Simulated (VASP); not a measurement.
# CaZn under changes of volume

One of the cells (29.364 Å³/atom); the others are scaled copies at fixed shape and fractional positions:

```xyz
2
Lattice="3.9441 0.0000 0.0000 -1.9721 3.4157 0.0000 0.0000 0.0000 4.3593" Properties=species:S:1:pos:R:3 pbc="T T T"
Zn    1.9721    1.1386    2.1797
Ca    0.0000    0.0000    0.0000
```

The cell comes from a database or a generator and needn't be the stable form of this composition.

| Item | Value |
| --- | --- |
| Program | VASP 6.6.1 |
| Functional | PBE |
| Potentials or basis | VASP PAW PBE potentials, release 64 (Zn, Ca_sv) |
| Cutoff | 520 eV |
| k mesh | 8 × 8 × 6 |
| Occupations | fermi-dirac, width 0.05 eV |
| Spin | no spin polarisation |

```tsv
volume (Å³/atom)	energy over the lowest point (meV/atom)	pressure (GPa)
27.061	?	?
27.637	2.25	0.9
28.213	0.00	0.3
29.364	1.36	-0.7
29.940	4.61	-1.1
30.516	9.36	-1.5
```

Question: What does the run at 27.061 Å³/atom give?

Answer: Energy over the lowest point 6.74 meV/atom; pressure 1.6 GPa.

Worked out: A Birch-Murnaghan fit of order 3 (a polynomial in V^(-2/3)) to the other rows has its minimum at 28.57 Å³/atom with B0 = V·E''(V) = 26 GPa and B' = 3.9 at fixed shape and positions, which overstates the stiffness. It gives 6.73 meV/atom at 27.061 Å³/atom, against the run's 6.74, and -dE/dV = 1.6 GPa, against 1.6.

Energies are extrapolated to zero smearing.

Run times: 6 timed runs behind this (PBE equation of state; inputs of 2 atoms) took 27 to 31 s of wall time each (median 28 s), on one MPI rank of Intel Xeon Platinum 8488C (Sapphire Rapids). Launch command: `mpirun -np 1 vasp_std > vasp.out`. The hosts were shared with other jobs, which can slow a run.
